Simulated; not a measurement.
# B2W (P6/mmm): band structure with LDA

Aim: the band structure of B2W with LDA.

All numbers are computed with an electronic-structure code; they aren't measurements. Logs are shortened: lines on timing, memory, paths and dates and some standing lists are left out, and cuts for length are marked.

### Step 1. The cell of the first run

Symmetry: P6/mmm, No. 191, hexagonal system. Conventional cell: a = 2.937 Å, b = 2.937 Å, c = 2.966 Å, α = 90.00°, β = 90.00°, γ = 120.00°. W (site symmetry 6/mmm) is surrounded by 12 B at 2.25 Å. Around B (site symmetry -6m2) lie 3 B at 1.70 Å.

### Step 2. Band structure, LDA, spin-orbit coupling, no magnetisation (volume scaled by 0.92)

input.yaml

```yaml
crystal:
  lattice:
    - [2.93721826, 0.0, 0.0]
    - [-1.46860913, 2.5437056296, 0.0]
    - [0.0, 0.0, 2.96639592]
  atoms:
    - { symbol: W, position: [0.0, 0.0, 0.0] }
    - { symbol: B, position: [0.6666666667, 0.3333333333, 0.5] }
    - { symbol: B, position: [0.3333333333, 0.6666666667, 0.5] }
hamiltonian:
  xc: lda
  pseudopotentials: { kind: paw_fr }
magnetization:
  noncollinear: true
  spin_orbit: true
kpoints:
  mp_grid: { grid: [7, 7, 7] }
  band_path:
    path:
      - [[0.0, 0.0, 0.0], [0.5, 0.0, 0.0], [0.3333333333, 0.3333333333, 0.0], [0.0, 0.0, 0.0], [0.0, 0.0, 0.5], [0.5, 0.0, 0.5], [0.3333333333, 0.3333333333, 0.5], [0.0, 0.0, 0.5]]
      - [[0.5, 0.0, 0.5], [0.5, 0.0, 0.0]]
      - [[0.3333333333, 0.3333333333, 0.0], [0.3333333333, 0.3333333333, 0.5]]
    npoints: 14
scf:
  occupations: { method: fermi_dirac, width: 0.1 }
  n_extra_bands: 7
output:
  forces: true
  stress: true
  eigenvalues: true
  fatbands: true
  write_density: true
  write_potential: true
  elf: true
  volumetric_format: npy
```

Potentials or basis: built-in PAW.

On the command line:

```bash
dft run input.yaml --threads 2 --pin off --max-ram 5632MiB --backend cpu --events-out ev --progress --plain --runs-dir out
```

Output:

```text
Warning: RAYON_NUM_THREADS=2 ignored (pool sized by the plan → 2); use --threads N
scf.n_extra_bands = 7 over 20 filled bands (N_el = 20.0): the run solves 27 bands
Engine: dft, x86_64-unknown-linux-gnu
Pseudopotentials: kind: paw_fr
Pseudopotential: W, paw_fr, valence charge 14, recommended cutoff 420 eV (normal), W.paw#standard-fr
Pseudopotential: B, paw_fr, valence charge 3, recommended cutoff 420 eV (normal), B.paw#standard-fr
Functional definition: SPW92
  exchange = slater_x
  correlation = pw_c
non-collinear run that drives no moment, with spin-orbit: no starting moment large enough to seed its density (crystal.atoms[].spin), no starting occupations that ask for one, no magnetisation constraint and no magnetic field, so the semilocal B_xc is pinned to zero
Crystal: 3 atoms, lattice volume = 22.163 Å³
Basis set: ecut = 420 eV, 405 PW (Γ)
Bands: 27, of which v1, the nominal top of the filled ones, is band 20 counted from 1 (19 counted from 0)
Symmetry: 24 space group operations + 24 with time reversal
Magnetic group: BNS 191.234 (UNI 1464), of the structure as read, at distance tolerance 2.8e-5 Å
k-points: 32 of 343
Projection manifold: j_resolved (fully-relativistic pseudo-atomic orbitals)
Non-local potential: W, projectors of the file, l = 0: 3, l = 1: 4, l = 2: 4, l = 3: 2
Non-local potential: B, projectors of the file, l = 0: 2, l = 1: 4, l = 2: 2
PAW form: soft (Blöchl's): semilocal exchange-correlation on the pseudo side does not see the compensation charge
PAW frozen core: W, regenerated for the run's functional, and the local potential with it (the file was generated under x = pbe(κ = 0.804, μ = 0.2195149727645171), c = pbe(β = 0.06672455060314922))
PAW frozen core: B, regenerated for the run's functional, and the local potential with it (the file was generated under x = pbe(κ = 0.804, μ = 0.2195149727645171), c = pbe(β = 0.06672455060314922))
PAW one-centre angular grid: W, 590 points (default); XC on 64 Gauss nodes
PAW one-centre angular grid: B, 110 points (default); XC on 64 Gauss nodes
Initial density: superposition of atomic densities (chi_scale 0.1, normalization cell, long waves kept (reshape's long-wave potential 0.00 eV rms))
Initial wavefunctions: pseudopotential atomic-orbital guess
Functional: x = slater, c = lda
SCF iter   1: F=—  HF=-10454.873579 eV  |F-HF|=—  |Δ(HF+E_count)|=         —  Δρ=1.35e-1  dr2=6.65e0  dr2_m=0.00e0 (ungated)  ethr=3.10e-3  |M|=0.00e0 ∫|m|=0.00e0 μB  |m|>n=0.0e0 m-floor=0.0e0 τ_xc=0.0e0  β_m=0.30  ⟨swp⟩=5.6  Hψ=4612  notcnv=0  defer=1
preconditioner: auto → none  [metal: Δε(μ)=0.055 eV  Ē_g=11.560 eV  σ=0.100 eV  W_gap=0.13  n_scr=8 (ndim 8)  ℏωp=27.3 eV  f_vac=0.000  D(μ)=0.53/eV (n_scr^D=0)  sad-step TF]
SCF iter   2: F=—  HF=-10453.615125 eV  |F-HF|=—  |Δ(HF+E_count)|=    1.26e0  Δρ=8.60e-2  dr2=2.70e0  dr2_m=0.00e0 (ungated)  ethr=3.10e-3  |M|=0.00e0 ∫|m|=0.00e0 μB  |m|>n=0.0e0 m-floor=0.0e0 τ_xc=0.0e0  β_m=0.55  ⟨swp⟩=2.7  Hψ=1697  notcnv=0  defer=14
SCF iter   3: F=—  HF=-10452.804623 eV  |F-HF|=—  |Δ(HF+E_count)|=   8.11e-1  Δρ=8.96e-3  dr2=1.17e-2  dr2_m=0.00e0 (ungated)  ethr=3.10e-3  |M|=0.00e0 ∫|m|=0.00e0 μB  |m|>n=0.0e0 m-floor=0.0e0 τ_xc=0.0e0  β_m=0.72  ⟨swp⟩=4.2  Hψ=2074  notcnv=0  defer=14
SCF iter   4: F=—  HF=-10452.806175 eV  |F-HF|=—  |Δ(HF+E_count)|=   1.55e-3  Δρ=2.20e-3  dr2=1.36e-3  dr2_m=0.00e0 (ungated)  ethr=5.83e-5  |M|=0.00e0 ∫|m|=0.00e0 μB  |m|>n=0.0e0 m-floor=0.0e0 τ_xc=0.0e0  β_m=0.67  ⟨swp⟩=2.1  Hψ=1914  notcnv=0  defer=12
SCF iter   5: F=—  HF=-10452.805787 eV  |F-HF|=—  |Δ(HF+E_count)|=   3.88e-4  Δρ=3.38e-4  dr2=9.38e-6  dr2_m=0.00e0 (ungated)  ethr=6.82e-6  |M|=0.00e0 ∫|m|=0.00e0 μB  |m|>n=0.0e0 m-floor=0.0e0 τ_xc=0.0e0  β_m=0.72  ⟨swp⟩=2.6  Hψ=1428  notcnv=0  defer=12
SCF iter   6: F=—  HF=-10452.805793 eV  |F-HF|=—  |Δ(HF+E_count)|=   5.75e-6  Δρ=6.84e-5  dr2=4.73e-7  dr2_m=0.00e0 (ungated)  ethr=4.69e-8  |M|=0.00e0 ∫|m|=0.00e0 μB  |m|>n=0.0e0 m-floor=0.0e0 τ_xc=0.0e0  β_m=0.73  ⟨swp⟩=2.1  Hψ=1465  notcnv=0  defer=12
SCF iter   7: F=-10452.805793 eV  HF=-10452.805793 eV  |F-HF|=2.19e-8  |Δ(HF+E_count)|=   1.32e-8  Δρ=1.26e-5  dr2=2.78e-8  dr2_m=0.00e0 (ungated)  ethr=5.00e-10  |M|=0.00e0 ∫|m|=0.00e0 μB  |m|>n=0.0e0 m-floor=0.0e0 τ_xc=0.0e0  ⟨swp⟩=12.2  Hψ=6501  notcnv=0
SCF 1 converged in 7 iterations: F = -10452.805793 eV  dr2 = 2.78e-8
NSCF: frozen V_eff on 129 k-points
SCF converged after 7 iterations
Magnetization: |M| = 0.0000 μB,  M = (+0.0000, +0.0000, +0.0000) μB
Absolute magnetization: 0.0000 μB (∫|m|)
  site 0: m = (+0.0000, +0.0000, +0.0000) μB, |m| = 0.0000 μB  (R = 0.93 Å)
  site 1: m = (+0.0000, +0.0000, +0.0000) μB, |m| = 0.0000 μB  (R = 0.70 Å)
  site 2: m = (+0.0000, +0.0000, +0.0000) μB, |m| = 0.0000 μB  (R = 0.70 Å)
Free energy (F): -10452.805793 eV
Harris-Foulkes:  -10452.805793 eV  (|F-HF|=2.19e-8)
Internal energy: -10452.782330 eV  (E = F + TS)
E sigma→0 (E₀):  -10452.794062 eV
Entropy (-TS):   -0.023462 eV (-7.821 meV/atom)
Fermi energy:    24.671947 eV
--- Per-component energies (eV) ---
  E_band       = 11.235204
  E_kinetic    = 577.484284
  E_local      = -575.274301  (includes V_loc(G=0)·N_el)
  E_nonlocal   = 26.150660
  E_hartree    = 223.780740
  E_xc         = -338.303158
  E_vxc        = -327.251631  (∫ρ·V_xc dr)
  E_paw        = -8476.474951  (= ΣΔE_a)
  E_vpaw       = -137.437813  (= ΣTr[D̂ρ^β])
  E_aug_tail   = -0.000081  (compensation charges beyond the density's cutoff)
  E_ewald      = -1890.529981
  E_core_change = 0.384458  (= ΣΔE_core)
  E_smearing   = -0.023462  (= −TS)
  E_closure    = 0.000000  (closes the sum)
  Σ components = -10452.805793   (vs F -10452.805793, Δ=0.00e0)
--- Forces (eV/Å), atoms counted from 1 ---
  atom   1  W      0.00000000     0.00000000     0.00000000
  atom   2  B      0.00000000     0.00000000     0.00000000
  atom   3  B      0.00000000    -0.00000000     0.00000000
  max |Σ_I F_I| component: 6.48e-17 eV/Å
--- Stress (GPa, compression-positive) ---
       59.942633       0.000000       0.000000
       -0.000000      59.942633       0.000000
        0.000000       0.000000      75.559016
  P = ⅓ Tr σ = 65.1481 GPa (651.481 kbar)
--- Band table (eV; the first three rows and the last of 32) ---
  k-point 0: bands = ["-50.2772", "-50.2772", "-21.7399", "-21.7399", "-12.0430", "-12.0430", "-11.7637", "-11.7637", "7.2962", "7.2962", "17.7058", "17.7058", "17.8226", "17.8226", "17.9319", "17.9319", "20.7355", "20.7355", "24.9554", "24.9554", "25.3104", "25.3104", "28.0714", "28.0714", "28.1080", "28.1080", "28.5451"]
  k-point 1: bands = ["-50.2722", "-50.2722", "-21.7581", "-21.7581", "-12.1379", "-12.1379", "-11.7502", "-11.7502", "7.7689", "7.7689", "17.0223", "17.0223", "18.0161", "18.0161", "18.2450", "18.2450", "21.3776", "21.3776", "23.3876", "23.3876", "23.6666", "23.6666", "27.0384", "27.0384", "27.4476", "27.4476", "28.6065"]
  k-point 2: bands = ["-50.2610", "-50.2610", "-21.7997", "-21.7997", "-12.3412", "-12.3412", "-11.7197", "-11.7197", "9.0431", "9.0431", "15.2163", "15.2163", "18.9358", "18.9358", "19.1740", "19.1740", "21.5094", "21.5094", "21.8187", "21.8187", "23.2069", "23.2069", "24.8099", "24.8099", "25.1504", "25.1504", "28.2183"]
  k-point 31: bands = ["-50.1917", "-50.1917", "-21.9935", "-21.9935", "-12.5780", "-12.5780", "-12.3346", "-12.3346", "11.6359", "11.6359", "12.9841", "12.9841", "16.4904", "16.4904", "17.8803", "17.8803", "18.2246", "18.2246", "26.5134", "26.5134", "28.4168", "28.4168", "29.3281", "29.3281", "29.5399", "29.5399", "31.0477"]
```

Wall time 24 s (2 threads of Intel Xeon at 2.50GHz (Skylake/Cascade Lake), shared host); peak memory 0.42 GiB.

Results:

```yaml
Free_energy: -10452.8058 eV
Pressure: 65.1 GPa
Band_gap_on_the_k_mesh: none (metal or under the smearing width)
```

Stress tensor (GPa, compression positive):
```
59.94  0.00  0.00
 0.00 59.94  0.00
 0.00  0.00 75.56
```

Levels at the corners of the path, in eV from the Fermi level:
```
point  band 17  band 18  band 19  band 20  band 21  band 22  band 23  band 24
    Γ    -3.94    -3.94     0.28     0.28     0.64     0.64     3.40     3.40
    M    -5.84    -5.84    -0.70    -0.70     1.46     1.46     1.59     1.59
    K    -5.31    -5.31    -1.33    -1.33    -0.91    -0.91    -0.62    -0.62
    Γ    -3.94    -3.94     0.28     0.28     0.64     0.64     3.40     3.40
    A    -3.28    -3.28    -3.28    -3.28    -3.20    -3.20    -2.73    -2.73
    L    -5.16    -5.16     2.31     2.31     2.38     2.38     3.63     3.63
    H    -6.38    -6.38     1.95     1.95     4.13     4.13     5.23     5.23
    A    -3.28    -3.28    -3.28    -3.28    -3.20    -3.20    -2.73    -2.73
    L    -5.16    -5.16     2.31     2.31     2.38     2.38     3.63     3.63
    M    -5.84    -5.84    -0.70    -0.70     1.46     1.46     1.59     1.59
    K    -5.31    -5.31    -1.33    -1.33    -0.91    -0.91    -0.62    -0.62
    H    -6.38    -6.38     1.95     1.95     4.13     4.13     5.23     5.23
```

Caveat: the cell as given lies far from equilibrium; so large a pressure means that the cell lies far from this level's equilibrium, or that cutoff or potentials fall short; the pressure holds a Pulay correction of +0.3 GPa for the finite cutoff; the PAW data sets come from PBE, with cores solved anew for the run's functional, which leaves a small shift of forces and pressure.
